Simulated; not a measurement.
# Ba₂H₃I (P-3m1) from LDA to hybrids

All numbers come from an electronic-structure code. Calculated for a static, non-magnetic cell.

Structure: Ba₂H₃I (P-3m1) from a database of computed structures, at its r2SCAN minimum. The symmetry is P-3m1 (No. 164, trigonal); a = 4.510 Å, c = 8.100 Å in the conventional setting, 23.78 Å³ an atom. Ba is surrounded by 7 H at 2.62–3.00 Å and 3 I at 3.65 Å; H is surrounded by 4 Ba at 2.62–2.65 Å; H is surrounded by 6 Ba at 3.00 Å; I is surrounded by 6 Ba at 3.65 Å.

```yaml
crystal:
  lattice:
    - [4.50996, 0.00000, 0.00000]
    - [-2.25498, 3.90574, 0.00000]
    - [0.00000, 0.00000, 8.09994]
  atoms:
    - { symbol: Ba, position: [0.66667, 0.33333, 0.68402] }
    - { symbol: Ba, position: [0.33333, 0.66667, 0.31598] }
    - { symbol: H, position: [0.66667, 0.33333, 0.35646] }
    - { symbol: H, position: [0.33333, 0.66667, 0.64354] }
    - { symbol: H, position: [0.00000, 0.00000, 0.50000] }
    - { symbol: I, position: [0.00000, 0.00000, 0.00000] }
```

Relaxed lattice by functional, symmetry kept:
```csv
functional,k mesh,a (Å),c (Å),volume (Å³/atom)
PBE,6×6×4,4.512,8.135,23.91
r2SCAN,6×6×4,4.510,8.100,23.78
PBEsol,6×6×4,4.432,7.920,22.45
LDA,6×6×4,4.384,7.793,21.62
```

On this one geometry the levels give:
```csv
level,k mesh,gap (eV),kind,edges,least direct gap (eV),rough cost
LDA,6×6×4,2.04,indirect,A → L,2.42,8 core-seconds
PBE,6×6×4,2.33,indirect,A → L,2.69,15 core-seconds
PBE+SOC,6×6×4,2.33,indirect,A → L,2.65,90 core-seconds
r2SCAN,6×6×4,2.75,indirect,A → L,3.13,17 core-seconds
HSE06,6×6×2,3.15,indirect,A → L,3.55,5 core-minutes
DDH-PBE0,6×6×2,3.65,indirect,A → L,4.05,9 core-minutes
PBE0,6×6×2,3.82,indirect,A → L,4.23,5 core-minutes
```
PBE: smearing of 0.02 eV; the others have fixed occupations.
Wave cutoffs: 420 eV, 500 eV (r2SCAN). Run but not listed, since they were read on a mesh alone, on too coarse a mesh, or into states of the vacuum: LC-ωPBE.
Costs come from shared machines and give only the order; PBE's includes the band path. The runs had 4 threads of Arm Neoverse V1 (shared host).

HSE06 gives an indirect gap of 3.15 eV, from A to L; the least direct gap is 3.55 eV at A. Spin-orbit coupling changes the PBE gap by -0.002 eV, to 2.33 eV.

r2SCAN covers 51 % of the step from PBE to HSE06, while HSE06 needs about 18 times r2SCAN's rough cost (on a coarser mesh). Spin-orbit coupling moves PBE's least or direct gap by up to 0.034 eV, so it can be left out where a tenth of an eV counts. Among these functionals the gap stays indirect.

r2SCAN (ground state on 6×6×4): ε∞: 4.23 along x and y, 4.03 along z. Born charges, averaged over directions: Ba +2.33, H -1.19 to -1.12, I -1.25 e. PBE (ground state on 6×6×4): The clamped-ion dielectric constant comes out as 4.60 along x and y, 4.35 along z. Born charges, averaged over directions: Ba +2.34, H -1.19 to -1.11, I -1.28 e.

On the PBEsol cell (a = 4.432 Å, c = 7.920 Å), with PBEsol: All optical modes at Γ are real, from 68 to 868 cm⁻¹ without the longitudinal term; this says nothing of other wave vectors. With the long-range field the highest mode reaches 948 cm⁻¹. By the program's warning the force constants, and with them frequencies and ε⁰, aren't converged on this mesh. The electronic dielectric tensor ε∞ is 4.96 along x and y, 4.65 along z. With the ions relaxed, ε⁰ is 12.0 along x and y, 8.5 along z. Born charges, averaged over directions: Ba +2.29, H -1.18 to -1.09, I -1.23 e.

Only the levels marked +SOC include spin-orbit coupling.
